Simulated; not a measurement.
**IrW: do energies and stresses tell the same story?**

These are results of DFT PBE, scalar-relativistic, plane waves, PAW, not measurements.

Settings: cutoff 420 eV, Γ-centred mesh 10×16×10 on the computed 4-atom cell, Gaussian smearing of 0.10 eV; no spin polarisation.

Relaxed cell: Pmma, a = 4.485 Å, b = 2.782 Å, c = 4.855 Å, α = 90.00°, β = 90.00°, γ = 90.00°, 4 atoms in the primitive cell. Whether it is the stable form of this composition wasn't checked.

Energies at zero smearing and pressures from the stress tensor, at volumes with shape and atoms relaxed:
| V (Å³/atom) | E − E(first) (meV/atom) | P (GPa) |
| --- | --- | --- |
| 13.327 | 0.00 | 57.12 |
| 13.781 | -135.55 | 39.06 |
| 14.236 | -223.92 | 23.79 |
| 14.690 | -272.46 | 10.90 |
| 15.144 | -287.35 | 0.01 |
| 15.599 | -273.87 | -9.17 |
| 16.053 | -236.49 | -16.89 |
| 16.659 | -156.05 | -25.25 |

Task: Check P = −dE/dV between neighbouring volumes, and get the bulk modulus from the pressures alone.

Result: With 1 eV/Å³ = 160.2 GPa:
```csv
middle V (Å³/atom),−ΔE/ΔV (GPa),mean P (GPa)
13.554,47.801,48.090
14.009,31.164,31.424
14.463,17.115,17.345
14.917,5.254,5.454
15.372,-4.754,-4.581
15.826,-13.182,-13.030
16.356,-21.274,-21.068
```

The two differ by 0.29 GPa at most. The mean of two end pressures misses the average over a step by about ΔV² P″/12, up to 0.25 GPa here; with that taken off 0.05 GPa remains. The stress is the derivative of the free energy, not of the energy at zero smearing, and with free energies 0.00 GPa remains. Around V = 15.144 Å³/atom, the two neighbours give B = −V ΔP/ΔV = 15.144 × 20.07 / 0.909 = 334.5 GPa, against B0 = 332.1 GPa from the Birch–Murnaghan fit of the energies.

Spin–orbit coupling is left out, which can shift energies with elements as heavy as these.

Wall time of the runs with 4 atoms in the input, where recorded: PBE fixed-volume relaxation (7 runs), 59 to 88 s each; PBE cell relaxation, 88 s; PBE single point, 1.7 min. They ran on one thread of Intel Xeon 6975P-C (Granite Rapids). Launch command: `dft run input.yaml --threads 1 --pin off --max-ram 2560MiB --backend cpu --events-out ev --progress --plain --runs-dir out`. This isn't a like-for-like benchmark. The hosts were shared, and the program was a development build.
